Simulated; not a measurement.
Runs of the program on TePd. Symmetry: P6_3/mmc, No. 194, hexagonal system. Conventional cell: a = 4.152 Å, b = 4.152 Å, c = 5.672 Å, α = 90.00°, β = 90.00°, γ = 120.00°. Around Te (site symmetry -6m2) lie 6 Pd at 2.79 Å. Around Pd (site symmetry -3m) lie 6 Te at 2.79 Å and 2 Pd at 2.84 Å.

```tsv
task	level	cell	k mesh	smearing	atoms under strain	gap on the mesh (eV)	pressure (GPa)	relaxed volume (Å³/atom)
elastic constants	LDA	as given	5 × 5 × 4	fermi-dirac 0.05 eV	relaxed	none	(a)	-
phonons	LDA	as given	5 × 5 × 4	fermi-dirac 0.05 eV	-	none	-	-
relaxation of cell and atoms	BLYP+D3(BJ)	relaxed	7 × 7 × 5	fermi-dirac 0.05 eV	-	none	0.0	21.47
single point	PBE	as given	7 × 7 × 5	gaussian 0.029 eV	-	none	4.7	-
single point	PBE	as given	7 × 7 × 5	gaussian 0.03 eV	-	none	4.7	-
relaxation of cell and atoms	BLYP+D4	relaxed	7 × 7 × 5	fermi-dirac 0.05 eV	-	-	0.0	22.02
```

Alike in all rows: potentials or basis built-in PAW; no spin polarisation; cutoff (eV) 420.

Estimate the missing entries.

(a) -3.8.

Caveats: the PAW data sets come from PBE, with cores solved anew for the run's functional, which leaves a small shift of forces and pressure (some runs); the plane-wave basis is chosen anew once the cell has moved, so the energies of steps on either side of that aren't comparable (some runs); the cell is more than 3 GPa from zero pressure, which shifts response properties (some runs); elastic constants of metals need much finer meshes, so these are rough (some runs); pairwise dispersion overbinds metals, which lowers pressure and volume (some runs).

A k mesh can miss the band edges, and the runs leave out spin-orbit coupling on Pd, Te.

A gap of «none» marks a metal or a gap under the smearing width.

Wall-clock times: PBE single point (2 runs, 4 atoms), 0.71 to 0.72 s each; BLYP+D4 cell relaxation (4 atoms), 3.7 s; BLYP+D3(BJ) cell relaxation (4 atoms), 3.8 s; LDA elastic-constant run (4 atoms), 9.8 s; LDA phonon run, 10 s. They ran on 2 threads of AMD EPYC 9R45 (Zen 5). Launch command: `dft run input.yaml --threads 2 --pin off --max-ram 5632MiB --backend cpu --events-out ev --progress --plain --runs-dir out`. This isn't a like-for-like benchmark. The hosts were shared, and the program was a development build.
